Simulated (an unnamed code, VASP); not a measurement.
# CdSe in VASP and in the unnamed code

The input INCAR:

```
SYSTEM = CdSe
PREC     = Accurate       ! precision mode
ENCUT    = 600            ! plane-wave cutoff, eV
EDIFF    = 1E-7           ! SCF threshold, eV
ISMEAR   = -1             ! smearing method
SIGMA    = 0.05           ! smearing width, eV
LREAL    = .False.        ! projectors in reciprocal space
LASPH    = .True.         ! aspherical terms in the spheres
NELM     = 100            ! most SCF steps
ALGO     = Normal         ! electronic algorithm
ISIF     = 3              ! what is computed and relaxed
LWAVE    = .False.        ! write WAVECAR
LCHARG   = .False.        ! write CHGCAR
GGA      = RP             ! functional
IVDW     = 12             ! dispersion correction
IBRION   = 2              ! ionic algorithm
NSW      = 60             ! ionic steps
EDIFFG   = -0.01          ! ionic threshold
```

Contents of KPOINTS:

```
Automatic mesh
0
Gamma
  8 8 8
  0 0 0
```

Contents of POSCAR:

```
CdSe
1.0
    0.0000000000      2.8739580000      2.8739580000
    2.8739580000      0.0000000000      2.8739580000
    2.8739580000      2.8739580000      0.0000000000
Cd Se
1 1
Direct
    0.0000000000      0.0000000000      0.0000000000
    0.5000000000      0.5000000000      0.5000000000
```

File input.yaml:

```yaml
crystal:
  lattice:
    - [0.0, 2.873958, 2.873958]
    - [2.873958, 0.0, 2.873958]
    - [2.873958, 2.873958, 0.0]
  atoms:
    - { symbol: Cd, position: [0.0, 0.0, 0.0] }
    - { symbol: Se, position: [0.5, 0.5, 0.5] }
hamiltonian:
  xc: rpbe
  pseudopotentials: { kind: paw }
  dispersion: d3bj
kpoints:
  mp_grid: { grid: [8, 8, 8] }
scf:
  occupations: { method: fermi_dirac, width: 0.05 }
output:
  forces: true
  stress: true
  eigenvalues: true
  write_density: true
  write_potential: true
  elf: true
  volumetric_format: npy
relax:
  f_tol: 0.01
  max_steps: 40
  cell: { stress_tol: 0.05 }
```

Measurements of this composition are mostly on another form, of space group No. 186.

Alike in both runs: task relaxation of cell and atoms; functional RPBE; dispersion D3(BJ); k mesh 8 × 8 × 8; occupations fermi-dirac, width 0.05 eV; no spin polarisation.

|  | VASP | unnamed code |
| --- | --- | --- |
| version | VASP 6.6.1 | unnamed code |
| potentials or method | VASP PAW PBE potentials, release 64 (Cd, Se) | unnamed-code PAW |
| plane-wave cutoff (eV) | 600 | 420 |
| valence electrons in the cell | 18 | 36 |

```tsv
	VASP	unnamed code	unnamed code less VASP
gap on the k mesh at the Fermi level, each at its own relaxed structure (eV)	none	none	-
relaxed volume (Å³/atom)	19.53	19.40	-0.134
relaxed cell length with the largest relative difference (Å)	3.809	3.800	-0.0087
energy change over the relaxation (meV/atom)	-205	-217	-11.9
```

A gap of «none» marks a metal or a gap that the smearing closes. The two sets of potentials don't hold the same shells in valence.

Caveats: the volume moved by over 15 %; pairwise dispersion overbinds metals, which lowers pressure and volume; the PAW data sets were made with another functional, which shifts forces and pressure a little (VASP); the plane-wave basis is chosen anew once the cell has moved, so the energies of steps on either side of that aren't comparable (unnamed code); the PAW data sets come from PBE, with cores solved anew for the run's functional, which leaves a small shift of forces and pressure (unnamed code).

Time and hardware:

- unnamed code: 5 s of wall time on 2 threads of an Arm Neoverse V2, started by `dft run input.yaml --threads 2 --pin off --max-ram 5632MiB --backend cpu --events-out ev --progress --plain --runs-dir out`.

Each time is that of a single run on a host shared with other jobs, which can slow it. The unnamed code's time covers its whole relaxation, of 6 steps. The unnamed code was a development build.
